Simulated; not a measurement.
Input, command and steps of a relaxation.

```yaml
crystal:
  lattice:
    - [3.21, 0.0, 0.0]
    - [-1.605, 2.7799415461, 0.0]
    - [0.0, 0.0, 11.2]
  atoms:
    - { symbol: Ti, position: [0.3333333333, 0.6666666667, 0.099] }
    - { symbol: Ti, position: [0.6666666667, 0.3333333333, 0.599] }
    - { symbol: Ti, position: [0.3333333333, 0.6666666667, 0.401] }
    - { symbol: Ti, position: [0.6666666667, 0.3333333333, 0.901] }
    - { symbol: C, position: [0.0, 0.0, 0.0] }
    - { symbol: C, position: [0.0, 0.0, 0.5] }
    - { symbol: S, position: [0.6666666667, 0.3333333333, 0.25] }
    - { symbol: S, position: [0.3333333333, 0.6666666667, 0.75] }
basis:
  ecutwfc: 420
kpoints:
  mp_grid: { grid: [12, 12, 4] }
hamiltonian:
  xc: pbe
scf:
  occupations: { method: gaussian, width: 0.1 }
output:
  forces: true
  stress: true
  eigenvalues: true
  write_density: true
  write_potential: true
  elf: true
  volumetric_format: npy
relax:
  adjacent_minimum: "off"
  f_tol: 0.005
  max_steps: 80
  cell: { stress_tol: 0.05 }
```

```bash
dft run input.yaml --threads 2 --pin off --max-ram 5120MiB --backend cpu --events-out ev --progress --plain --runs-dir out
```

The calculation used DFT PBE, scalar-relativistic, plane waves, PAW.

Of 6 frames 5 are shown, positions in Å and forces in eV/Å; the SCF threshold varies from step to step. Steps run on the plane waves of an earlier cell, with a Pulay correction in the pressure. The basis is chosen afresh for the last frame, the zero of the energies, and at times for earlier ones too; energy and pressure step there, also at an unchanged geometry. The mark taken_back stands on steps that the optimiser undid.

```xyz
8
Lattice="3.2100 0.0000 0.0000 -1.6050 2.7799 0.0000 0.0000 0.0000 11.2000" Properties=species:S:1:pos:R:3:forces:R:3 pbc="T T T" step=1 free_energy_over_end_meV_per_atom=0.40 pressure_GPa=0.32
Ti    0.0000    1.8533    1.1088    0.0000    0.0000    0.0496
Ti    1.6050    0.9266    6.7088    0.0000    0.0000    0.0496
Ti    0.0000    1.8533    4.4912    0.0000    0.0000   -0.0496
Ti    1.6050    0.9266   10.0912    0.0000    0.0000   -0.0496
C     0.0000    0.0000    0.0000    0.0000    0.0000    0.0000
C     0.0000    0.0000    5.6000    0.0000    0.0000    0.0000
S     1.6050    0.9266    2.8000    0.0000    0.0000    0.0000
S     0.0000    1.8533    8.4000    0.0000    0.0000    0.0000
8
Lattice="3.1929 0.0000 0.0000 -1.5964 2.7651 0.0000 0.0000 0.0000 11.3240" Properties=species:S:1:pos:R:3:forces:R:3 pbc="T T T" step=2 free_energy_over_end_meV_per_atom=0.58 pressure_GPa=-0.05 taken_back
Ti    0.0000    1.8434    1.1257    0.0000    0.0000   -0.0918
Ti    1.5964    0.9217    6.7877    0.0000    0.0000   -0.0918
Ti    0.0000    1.8434    4.5363    0.0000    0.0000    0.0918
Ti    1.5964    0.9217   10.1983    0.0000    0.0000    0.0918
C     0.0000    0.0000    0.0000    0.0000    0.0000    0.0000
C     0.0000    0.0000    5.6620    0.0000    0.0000    0.0000
S     1.5964    0.9217    2.8310    0.0000    0.0000    0.0000
S     0.0000    1.8434    8.4930    0.0000    0.0000    0.0000
8
Lattice="3.2029 0.0000 0.0000 -1.6014 2.7738 0.0000 0.0000 0.0000 11.2594" Properties=species:S:1:pos:R:3:forces:R:3 pbc="T T T" step=3 free_energy_over_end_meV_per_atom=0.01 pressure_GPa=0.04
Ti    0.0000    1.8492    1.1163    0.0000    0.0000   -0.0068
Ti    1.6014    0.9246    6.7460    0.0000    0.0000   -0.0068
Ti    0.0000    1.8492    4.5134    0.0000    0.0000    0.0068
Ti    1.6014    0.9246   10.1431    0.0000    0.0000    0.0068
C     0.0000    0.0000    0.0000    0.0000    0.0000    0.0000
C     0.0000    0.0000    5.6297    0.0000    0.0000    0.0000
S     1.6014    0.9246    2.8148    0.0000    0.0000    0.0000
S     0.0000    1.8492    8.4445    0.0000    0.0000    0.0000
8
Lattice="3.2028 0.0000 0.0000 -1.6014 2.7737 0.0000 0.0000 0.0000 11.2611" Properties=species:S:1:pos:R:3:forces:R:3 pbc="T T T" step=4 free_energy_over_end_meV_per_atom=0.01 pressure_GPa=0.04 taken_back
Ti    0.0000    1.8491    1.1157    0.0000    0.0000    0.0097
Ti    1.6014    0.9246    6.7463    0.0000    0.0000    0.0097
Ti    0.0000    1.8491    4.5148    0.0000    0.0000   -0.0097
Ti    1.6014    0.9246   10.1453    0.0000    0.0000   -0.0097
C     0.0000    0.0000    0.0000    0.0000    0.0000    0.0000
C     0.0000    0.0000    5.6305    0.0000    0.0000    0.0000
S     1.6014    0.9246    2.8153    0.0000    0.0000    0.0000
S     0.0000    1.8491    8.4458    0.0000    0.0000    0.0000
8
Lattice="3.2031 0.0000 0.0000 -1.6015 2.7740 0.0000 0.0000 0.0000 11.2603" Properties=species:S:1:pos:R:3:forces:R:3 pbc="T T T" step=6 free_energy_over_end_meV_per_atom=0.00 pressure_GPa=0.01
Ti    0.0000    1.8493    1.1161    0.0000    0.0000   -0.0012
Ti    1.6015    0.9247    6.7462    0.0000    0.0000   -0.0012
Ti    0.0000    1.8493    4.5141    0.0000    0.0000    0.0012
Ti    1.6015    0.9247   10.1442    0.0000    0.0000    0.0012
C     0.0000    0.0000    0.0000    0.0000    0.0000    0.0000
C     0.0000    0.0000    5.6302    0.0000    0.0000    0.0000
S     1.6015    0.9247    2.8151    0.0000    0.0000    0.0000
S     0.0000    1.8493    8.4452    0.0000    0.0000    0.0000
```

Time: 44 s on 2 threads of Arm Neoverse V2, with other jobs on the host, peak memory 0.52 GiB.